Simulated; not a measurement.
SrCd: strain and displacement

```
CELL_PARAMETERS angstrom
4.00300 0.00000 0.00000
0.00000 4.00300 0.00000
0.00000 0.00000 4.00300
ATOMIC_POSITIONS crystal
Sr 0.50000 0.50000 0.50000
Cd 0.00000 0.00000 0.00000
```

Atom numbers follow the list: Sr1, Cd2.

Conventional cell: a = 4.003 Å, b = 4.003 Å, c = 4.003 Å, α = 90.00°, β = 90.00°, γ = 90.00°. Sr (atom 1) is surrounded by 8 Cd at 3.47 Å. Cd (atom 2) is surrounded by 8 Sr at 3.47 Å.

The cell is COD entry 2310286, as deposited and not checked against the literature; nothing was relaxed.

Theory: DFT, PBE, all-electron LAPW, scalar-relativistic.

Numerical set-up: a Γ-centred 10×10×10 k mesh, Fermi–Dirac smearing of 0.08 eV, basis error target 0.5 meV/atom, no spin polarisation.

The unchanged cell is at 1.42 GPa, so energy changes include a term −P ΔV where the volume moves.

In a metal, stresses and small energies carry noise from the k mesh.

x, y and z are the Cartesian axes of the cell as listed; fractional coordinates follow a strain, and an engineering shear is twice the off-diagonal strain component.

One change gave: energy change +12 meV/atom; stress change (xx, yy, zz, yz, xz, xy) 0.16, 0.16, 0.16, 1.04, 1.04, 1.04 GPa, compression positive. Which change was it?
A. equal xy, yz and zx engineering shear strains of -4 %
B. atom 1 (Sr) moved by (0.0566, 0.0566, 0.0000) Å
C. z strained by -1.5 % at fixed volume

A. For z strained by -1.5 % at fixed volume: energy change under 1 meV/atom; stress change (xx, yy, zz, yz, xz, xy) -0.21, -0.21, 0.41, 0.00, 0.00, 0.00 GPa, compression positive. For atom 1 (Sr) moved by (0.0566, 0.0566, 0.0000) Å: energy change +3 meV/atom; stress change (xx, yy, zz, yz, xz, xy) 0.04, 0.04, 0.06, 0.00, 0.00, 0.05 GPa, compression positive; change of the force on Sr1 (-0.118, -0.118, 0.000) eV/Å.

What force constant does this one finite step give for Sr1 along its displacement (all its periodic images move with it)?

k = −ΔF·u/|u|² = 2.08 eV/Å², so the force pulls the atom back.

Time and hardware: 4 timed runs behind this (inputs of 2 atoms) took 27 to 96 s of wall time each, on one thread of Arm Neoverse V1 (where recorded). Launch command: `dft run input.yaml --threads 1 --pin off --max-ram 2048MiB --backend cpu --events-out ev --progress --plain --runs-dir out`. Some hosts were shared with other jobs. The program was a development build.
